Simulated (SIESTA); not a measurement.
SiO2 under changes of volume

One of the cells (15.871 Å³/atom); the others are scaled copies at fixed shape and fractional positions:

```
CELL_PARAMETERS angstrom
5.06907 0.00000 0.00000
-2.53454 4.38995 0.00000
0.00000 0.00000 8.55849
ATOMIC_POSITIONS crystal
Si 0.33333 0.66667 0.43713
Si 0.33333 0.66667 0.06287
Si 0.66667 0.33333 0.56287
Si 0.66667 0.33333 0.93713
O 0.42126 0.00000 0.00000
O 0.33333 0.66667 0.25000
O 0.66667 0.33333 0.75000
O 0.00000 0.57874 0.50000
O 0.57874 0.57874 0.00000
O 0.57874 0.00000 0.50000
O 0.42126 0.42126 0.50000
O 0.00000 0.42126 0.00000
```

The cell comes from a database or a generator and needn't be the stable form of this composition.

| Property | Result |
| --- | --- |
| Program | SIESTA 5.4.2 |
| Functional | LDA |
| Potentials or basis | PseudoDojo 0.4 standard (LDA files) |
| Basis | DZP (energy shift 0.003 Ry) |
| Grid cutoff | 800 Ry |
| Energy shift | 0.003 Ry |
| k mesh | 4 × 4 × 2 |
| Occupations | fermi-dirac, width 0.05 eV |
| Spin | no spin polarisation |

| volume (Å³/atom) | energy over the lowest point (meV/atom) | pressure (GPa) | gap on the mesh (eV) | largest force (eV/Å) |
| --- | --- | --- | --- | --- |
| 14.919 | 32.28 | 11.0 | 6.83 | 0.836 |
| 15.236 | 14.45 | 7.1 | 6.77 | 0.608 |
| 15.554 | ? | ? | ? | ? |
| 15.871 | 0.00 | 0.4 | 6.48 | 0.204 |
| 16.188 | 2.05 | -2.4 | 6.30 | 0.115 |
| 16.506 | 9.51 | -5.0 | 6.10 | 0.141 |
| 16.823 | 21.88 | -7.4 | 5.90 | 0.295 |

Q: What does the run at 15.554 Å³/atom give?

A: Energy over the lowest point 3.92 meV/atom; pressure 3.6 GPa; gap on the mesh 6.64 eV; largest force 0.398 eV/Å.

Worked out: A Birch-Murnaghan fit of order 3 (a polynomial in V^(-2/3)) to the other rows has its minimum at 15.92 Å³/atom with B0 = V·E''(V) = 149 GPa and B' = 4.0 at fixed shape and positions, which overstates the stiffness. It gives 3.91 meV/atom at 15.554 Å³/atom, against the run's 3.92, and -dE/dV = 3.6 GPa, against 3.6. A parabola through the other rows of the gap, of slope -6.62 eV per unit of ln V there, gives 6.63 eV, against the run's 6.64.

Energies are extrapolated to zero smearing.

Caveats: the basis of atomic orbitals isn't converged, which shifts pressures, moduli and gaps.

A mesh can miss the band edges.

Cost: 7 timed runs behind this (LDA single point; inputs of 12 atoms) needed 5.7 to 8.1 min of wall time each (median 6.4 min), on one thread of Intel Xeon at 2.5 GHz (Skylake/Cascade Lake). Launch command of the longest: `siesta SiO2.fdf > SiO2.out 2>&1`. The hosts were shared with other jobs.
